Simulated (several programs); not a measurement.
Many methods on one cell: HfSeS (P3m1)

HfSeS (P3m1) from a database of computed structures, relaxed with r2SCAN+rVV10 in the unnamed code, was computed with several methods. It is trigonal, P3m1 (No. 156); a = 3.690 Å, c = 6.049 Å in the conventional setting, 23.78 Å³ an atom. Hf is surrounded by 3 S at 2.54 Å and 3 Se at 2.67 Å; Se is surrounded by 3 Hf at 2.67 Å; S is surrounded by 3 Hf at 2.54 Å. (Simulation; spin polarisation is off.)

```yaml
crystal:
  lattice:
    - [3.69017, 0.00000, 0.00000]
    - [-1.84508, 3.19578, 0.00000]
    - [0.00000, 0.00000, 6.04863]
  atoms:
    - { symbol: Hf, position: [0.66667, 0.33333, 0.98787] }
    - { symbol: Se, position: [0.00000, 0.00000, 0.25352] }
    - { symbol: S, position: [0.33333, 0.66667, 0.75861] }
```

Gaps and times are for a single point on this cell; volume and bulk modulus come from each method's own relaxation or energy curve at fixed shape, which is too stiff where a cell has free coordinates or axes. Times are rough, from shared hosts (Arm Neoverse N1; Intel Xeon 6975P-C), and each method has its own mesh and cell size. A double dagger marks a value from a curve with shape and coordinates held. PM6 (MOPAC), PM7 (MOPAC), GFN1-xTB (tblite), GFN2-xTB (tblite) treat a cluster of cells at its zone centre, which samples few k points: where these miss a band edge, the gap comes out too large for that reason alone. Gaps from k meshes are read at a limited set of points (mesh, symmetry points, PBE's band edges), so each method's own least gap may be somewhat smaller. xTB and the PM methods were fitted mostly to molecules, and can miss a solid's gap by electronvolts. Minimal bases can be far off for gaps. Times of the plane-wave ladder aren't listed, since it ran on unlike processors and cards. Curves at held shape can't give the bulk modulus of a layered or molecular crystal, so none is listed. GLLB-SC's gap includes the derivative discontinuity. G0W0 is at finite bands, cutoff and mesh. d marks a direct gap, i an indirect one (no mark: not told apart), a dash a value that wasn't computed or didn't pass its checks.

```csv
method,kind,gap (eV),own volume (Å³/atom),bulk modulus (GPa),atoms computed,processor time
PBE-D3(BJ),semilocal,–,22.97,–,3,–
r2SCAN+rVV10,semilocal,–,23.78,–,3,–
PBE-D4,semilocal,–,23.46,–,3,–
light PBE (260 eV and a coarse mesh),light plane-wave,0.68 i,–,–,3,1.3 s
GFN1-xTB (tblite),tight binding,0.70,24.39‡,–,cluster,–
PBE,semilocal,0.70 i,–,–,3,–
PBE/SZV (CP2K),small basis,0.70 i,23.03‡,–,3,–
GFN2-xTB (tblite),tight binding,0.89,–,–,cluster,–
r2SCAN,semilocal,1.03 i,–,–,3,–
PBE/DZVP (CP2K),small basis,0.83 i,24.01‡,–,3,–
LDA,semilocal,0.57 i,–,–,3,–
GLLB-SC (GPAW),model potential,1.55,–,–,3,–
PM7 (MOPAC),semi-empirical,4.30,–,–,cluster,–
PBE/single zeta (GPAW),small basis,0.81 i,–,–,3,–
PM6 (MOPAC),semi-empirical,2.31,–,–,cluster,–
PBE+SOC,semilocal,0.57 i,–,–,3,–
HSE06,hybrid,1.43 i,–,–,3,–
PBE0,hybrid,2.09 i,–,–,3,–
G0W0@PBE (120 eV screening cutoff),many-body,1.47,–,–,3,–
```

Against HSE06 (1.43 eV) and with closed or daggered gaps left aside, the nearest gap at the points sampled is that of G0W0@PBE (120 eV screening cutoff) (+0.04 eV) and the farthest that of PM7 (MOPAC) (+2.87 eV). HSE06 is only a yardstick of convenience, and nearness to it can be luck.

Only the rows marked +SOC include spin-orbit coupling.
